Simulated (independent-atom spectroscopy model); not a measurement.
## HfSiPd: X-ray fluorescence

Material: HfSiPd, density 10.797 g/cm³ (from a cell in the Crystallography Open Database). Calculated with the Sherman equation for a thick sample under monochromatic light: primary fluorescence only, ideal detector. Only a fixed set of main lines is modelled (Kα, Kβ; from Sc Lℓ, Lη, Lα, Lβ1-4,6,15, Lγ1-3; from Gd Mα and Mβ, which are rough), and Siegbahn partners within 80 eV are merged at their weighted mean. Lines under 1 keV or 0.3 % are left out.

Conditions: 17.479 keV photons, incidence 45°, take-off 45° from the surface.

| energy (keV) | assignment | relative intensity | depth (μm) |
| --- | --- | --- | --- |
| 1.645 | Hf Mα1,2 | 2.7 | 0.44 |
| 1.699 | Hf Mβ | 0.60 | 0.30 |
| 2.838 | Pd Lα1,2 | 0.70 | 0.44 |
| 6.960 | Hf Lℓ | 3.5 | 2.2 |
| 7.893 | Hf Lα1,2 | 100.0 | 2.9 |
| 8.139 | Hf Lη | 1.8 | 3.0 |
| 8.905 | Hf Lβ4 | 13.3 | 3.6 |
| 9.023 | Hf Lβ6 | 1.4 | 3.7 |
| 9.023 | Hf Lβ1 | 80.7 | 3.7 |
| 9.163 | Hf Lβ3 | 18.1 | 3.8 |
| 9.346 | Hf Lβ2,15 | 23.6 | 3.9 |
| 10.516 | Hf Lγ1 | 12.5 | 3.1 |
| 10.866 | Hf Lγ2,3 | 5.9 | 2.8 |

The depth is the 1/e sampling depth of each line in this geometry.

No peak is listed for Si: its lines are not excited, lie outside the range or fall under the cut.
